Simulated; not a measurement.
## Where the states of CaZn2P2 lie

```
CELL_PARAMETERS angstrom
4.01543 0.00000 0.00000
-2.00772 3.47747 0.00000
0.00000 0.00000 6.81288
ATOMIC_POSITIONS crystal
Ca 0.00000 0.00000 0.00000
Zn 0.33333 0.66667 0.63328
Zn 0.66667 0.33333 0.36672
P 0.66667 0.33333 0.73625
P 0.33333 0.66667 0.26375
```

The cell is the one relaxed in the Materials Project (mp-9569), not relaxed further here; entries there can be hypothetical.

Theory: DFT, PBEsol, all-electron LAPW, scalar-relativistic.

The runs use a Γ-centred 7×7×4 k mesh, Fermi–Dirac smearing of 0.01 eV, basis error target 0.5 meV/atom, no spin polarisation.

(1) Which of the resolved shells contributes most in the top eV of the valence band?

(2) Where is the centre of the filled Zn 3d states between -14 eV and the top of the filled states?

(3) Tabulate the density of states.

Results:

(1) P 3p, with 87 % of all states there; Zn 3d follows with 5 %.

(2) -7.15 eV from the valence-band top.

(3) States per eV and cell, averaged over 0.6 eV, from -11.8 to 3.6 eV, with energies (bin centres) from the valence-band top; empty bins are left out. The partial columns, the largest 5 alone, are projections on Löwdin-orthogonalised atomic shells (those that the program's projection atoms carry: the occupied ones and, for some elements, an empty d or f shell; other empty shells have no column), summed over atoms of an element. Weights on diffuse s and p shells depend on that basis and aren't pure angular character.
```json
{"E (eV)": "-11.6", "total": "0.73", "Zn 3d": "0.01", "P 3p": "0.02", "P 3s": "0.38", "Zn 4s": "0.24", "Ca 4s": "0.07"}
{"E (eV)": "-11.0", "total": "1.68", "Zn 3d": "0.08", "P 3p": "0.05", "P 3s": "1.08", "Zn 4s": "0.36", "Ca 4s": "0.09"}
{"E (eV)": "-10.4", "total": "4.26", "Zn 3d": "0.49", "P 3p": "0.04", "P 3s": "3.29", "Zn 4s": "0.25", "Ca 4s": "0.13"}
{"E (eV)": "-7.4", "total": "23.31", "Zn 3d": "22.06", "P 3p": "0.85", "P 3s": "0.08", "Zn 4s": "0.23", "Ca 4s": "0.05"}
{"E (eV)": "-6.8", "total": "10.02", "Zn 3d": "9.43", "P 3p": "0.14", "P 3s": "0.31", "Zn 4s": "0.07", "Ca 4s": "0.04"}
{"E (eV)": "-5.6", "total": "1.05", "Zn 3d": "0.09", "P 3p": "0.58", "P 3s": "0.02", "Zn 4s": "0.33", "Ca 4s": "0.02"}
{"E (eV)": "-5.0", "total": "2.48", "Zn 3d": "0.25", "P 3p": "1.33", "P 3s": "0.19", "Zn 4s": "0.58", "Ca 4s": "0.07"}
{"E (eV)": "-4.4", "total": "2.14", "Zn 3d": "0.20", "P 3p": "1.18", "P 3s": "0.28", "Zn 4s": "0.36", "Ca 4s": "0.05"}
{"E (eV)": "-3.8", "total": "1.00", "Zn 3d": "0.05", "P 3p": "0.70", "P 3s": "0.05", "Zn 4s": "0.12", "Ca 4s": "0.03"}
{"E (eV)": "-3.2", "total": "2.28", "Zn 3d": "0.08", "P 3p": "1.79", "P 3s": "0.06", "Zn 4s": "0.09", "Ca 4s": "0.07"}
{"E (eV)": "-2.6", "total": "2.96", "Zn 3d": "0.11", "P 3p": "2.40", "P 3s": "0.06", "Zn 4s": "0.07", "Ca 4s": "0.06"}
{"E (eV)": "-2.0", "total": "3.05", "Zn 3d": "0.13", "P 3p": "2.49", "P 3s": "0.04", "Zn 4s": "0.04", "Ca 4s": "0.05"}
{"E (eV)": "-1.4", "total": "3.56", "Zn 3d": "0.16", "P 3p": "3.01", "P 3s": "0.03", "Zn 4s": "0.02", "Ca 4s": "0.04"}
{"E (eV)": "-0.8", "total": "1.28", "Zn 3d": "0.06", "P 3p": "1.11", "P 3s": "0.00", "Zn 4s": "0.00", "Ca 4s": "0.01"}
{"E (eV)": "-0.2", "total": "0.18", "Zn 3d": "0.01", "P 3p": "0.16", "P 3s": "0.00", "Zn 4s": "0.00", "Ca 4s": "0.00"}
{"E (eV)": "1.0", "total": "0.40", "Zn 3d": "0.00", "P 3p": "0.04", "P 3s": "0.01", "Zn 4s": "0.07", "Ca 4s": "0.01"}
{"E (eV)": "1.6", "total": "2.00", "Zn 3d": "0.01", "P 3p": "0.19", "P 3s": "0.06", "Zn 4s": "0.34", "Ca 4s": "0.05"}
{"E (eV)": "2.2", "total": "3.28", "Zn 3d": "0.01", "P 3p": "0.36", "P 3s": "0.12", "Zn 4s": "0.63", "Ca 4s": "0.21"}
{"E (eV)": "2.8", "total": "3.51", "Zn 3d": "0.01", "P 3p": "0.40", "P 3s": "0.13", "Zn 4s": "0.61", "Ca 4s": "0.18"}
{"E (eV)": "3.4", "total": "4.06", "Zn 3d": "0.01", "P 3p": "0.38", "P 3s": "0.13", "Zn 4s": "0.49", "Ca 4s": "0.18"}
```

Time and hardware: the run behind this (5 atoms in its input) needed 42 s on 2 threads (processor not recorded). The command was `dft run input.yaml --threads 2 --pin off --max-ram 6144MiB --backend cpu --events-out ev --progress --plain --runs-dir out`. The program was a development build.
